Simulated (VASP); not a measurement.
A run of VASP 6.6.1 is set up as follows.

File INCAR:

```
SYSTEM = Ga2S3
PREC = Accurate ; ENCUT = 520
EDIFF = 1E-6 ; ISMEAR = 1
SIGMA = 0.15 ; LREAL = .FALSE.
LASPH = .TRUE. ; NELM = 100
ALGO = Fast ; ISIF = 2
LWAVE = .FALSE. ; LCHARG = .TRUE.
GGA = PE ; LELF = .TRUE.
LVHAR = .TRUE. ; NBANDS = 55
```

File KPOINTS:

```
Automatic mesh
0
G
  3 3 3
  0 0 0
```

File POSCAR:

```
Ga2S3
1.0
   -0.0000002900      6.4185230000     -0.0000001700
    5.5739281400     -3.2092612500      0.0000000900
    3.6472870000      0.0000000000     -6.0295170000
Ga S
4 6
Direct
    0.4257389334      0.0749328638      0.8821361536
    0.6270829936      0.0729574812      0.3961038504
    0.1587534734      0.4329650073      0.8680046863
    0.2884890519      0.4238737545      0.3440481201
    0.0690011510      0.9709485244      0.0183749504
    0.8785218526      0.9548963073      0.5385739748
    0.2319235674      0.6661395210      0.5001904830
    0.4588212500      0.7087583619     -0.0039840694
    0.7166006601      0.3223435981      0.9979379621
    0.6256911572      0.3280294127      0.5262250564
```

Potentials or basis: VASP PAW PBE potentials, release 64 (Ga_d, S).

Launch:

```console
$ cat potpaw_PBE.64/Ga_d/POTCAR potpaw_PBE.64/S/POTCAR > POTCAR
$ mpirun -np 1 vasp_std > vasp.out
```

Problem. What does it give for the largest force?

Solution. 3.614 eV/Å.

Problem. What does it give for the band gap on the k mesh?

Solution. 1.29 eV, direct.

Problem. What does it give for the pressure?

Solution. 3.1 GPa.

Stress tensor (GPa, compression positive):
```
 2.08 -1.82 -0.63
-1.82  1.39  0.44
-0.63  0.44  5.84
```

Caveat: the k mesh is coarse (spacing up to 0.44 Å⁻¹), so the values aren't converged; an odd mesh through Γ misses points on the zone boundary, where band edges often lie; forces of over 1 eV/Å show positions far from the minimum, so gaps and moduli don't describe the material at rest.

Cost: the PBE single point behind this (10 atoms in its input) took 2.2 min (wall time) on one MPI rank of Intel Xeon 6975P-C (Granite Rapids). The host was shared with other jobs, which can slow a run.
